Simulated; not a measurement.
Field gradients at the nuclei in SnS2

The cell is a structure deposited in the COD, its atoms then relaxed with PBE in this cell.

```yaml
crystal:
  lattice:
    - [3.60500, 0.00000, 0.00000]
    - [-1.80250, 3.12202, 0.00000]
    - [0.00000, 0.00000, 5.46000]
  atoms:
    - { symbol: Sn, position: [0.00000, 0.00000, 0.00000] }
    - { symbol: S, position: [0.66667, 0.33333, 0.72870] }
    - { symbol: S, position: [0.33333, 0.66667, 0.27130] }
```

Atom numbers follow the list; atoms alike are taken as one site, whose name carries the number of the first.

Level of theory: DFT, PBE, plane waves and PAW, scalar-relativistic, 420 eV cutoff, Γ-centred 14×14×8 k-points, Fermi–Dirac smearing 0.02 eV.

C_Q = eQV_zz/h, which is 24.18 MHz for Q = 1 b and V_zz = 10²¹ V/m²; η = (V_xx − V_yy)/V_zz. Directions are in the Cartesian axes of the cell vectors above, for the atom listed; none is given where the gradient is under 0.02 or η is above 0.95.

```json
{"site": "Sn", "first atom": "1", "first shell": "6 S at 2.55 Å", "V_zz (10²¹ V/m²)": "0.77", "η": "0.00", "direction of V_zz (x, y, z)": "0.00 0.00 1.00"}
{"site": "S", "first atom": "2", "first shell": "3 Sn at 2.55 Å", "V_zz (10²¹ V/m²)": "-3.40", "η": "0.00", "direction of V_zz (x, y, z)": "0.00 0.00 1.00"}
```

An axis of threefold or higher order runs through Sn and S, so V_zz lies along it and η is zero.

At this cell the PBE pressure is 7 GPa, so with PBE the cell would grow if it were relaxed. Without spin–orbit coupling (the program notes it for Sn) the gradients can shift by some per cent, and by up to a factor of two, as the program warns.

The run behind this (3 atoms in its input) took 19 s of wall time on one thread of Intel Xeon 6975P-C (Granite Rapids), with a peak memory of 0.56 GiB. The command was `dft run input.yaml --threads 1 --pin off --max-ram 3072MiB --backend cpu --events-out ev --progress --plain --runs-dir out`. The host was shared, and the program was a development build.
